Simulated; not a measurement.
P2W:

```
CELL_PARAMETERS angstrom
1.58245 -5.57995 0.00000
1.58245 5.57995 0.00000
0.00000 0.00000 4.97320
ATOMIC_POSITIONS crystal
W 0.09314 0.90686 0.50000
W 0.90686 0.09314 0.00000
P 0.29800 0.70200 0.30030
P 0.70200 0.29800 0.80030
P 0.42990 0.57010 0.61670
P 0.57010 0.42990 0.11670
```

```yaml
Program: an electronic-structure code
Task: single point
Functional: PBE
Potentials_or_basis: built-in PAW
Cutoff: "420 eV (not typed: the program's choice for these potentials)"
k_mesh: 9 × 9 × 6
Occupations: fermi-dirac, width 0.05 eV
Spin: no spin polarisation
```

On this cell: pressure 3.7 GPa; largest force 0.132 eV/Å; band gap on the k mesh none (metal or under the smearing width).

The same run follows on a disturbed copy (atoms moved at random, drawn with an rms of 0.05 Å):

```
W P
1.0
     1.58245   -5.57995    0.00000
     1.58245    5.57995    0.00000
     0.00000    0.00000    4.97320
W P
2 4
Direct
  0.06642 0.88734 0.49551
  0.92087 0.10496 0.99192
  0.28240 0.69175 0.29657
  0.69402 0.29727 0.80412
  0.42522 0.55715 0.60210
  0.56825 0.43002 0.11998
```

Problem. What does the disturbed cell give?

Solution. The energy (extrapolated to zero smearing) moves by +31.4 meV/atom; pressure 5.0 GPa; largest force 1.717 eV/Å; band gap on the k mesh none (metal or under the smearing width).

Forces in eV/Å, atoms in the order of the input:
```
W    1.156 -1.243  0.257
W   -1.047  0.661  0.248
P    0.248 -0.439 -0.249
P   -0.110 -0.660 -0.515
P   -0.060  1.393  0.728
P   -0.187  0.288 -0.469
```

Stress tensor (GPa, compression positive):
```
 5.06 -0.78  0.51
-0.78  5.23  1.26
 0.51  1.26  4.64
```

Cost: of two timed runs behind this (PBE single point; inputs of 6 atoms), the shorter needed 12 s of wall time and the longer 30 s, on 2 threads of Arm Neoverse V1. Launch command: `dft run input.yaml --threads 2 --pin off --max-ram 5120MiB --backend cpu --events-out ev --progress --plain --runs-dir out`. The hosts were shared, and the program was a development build.
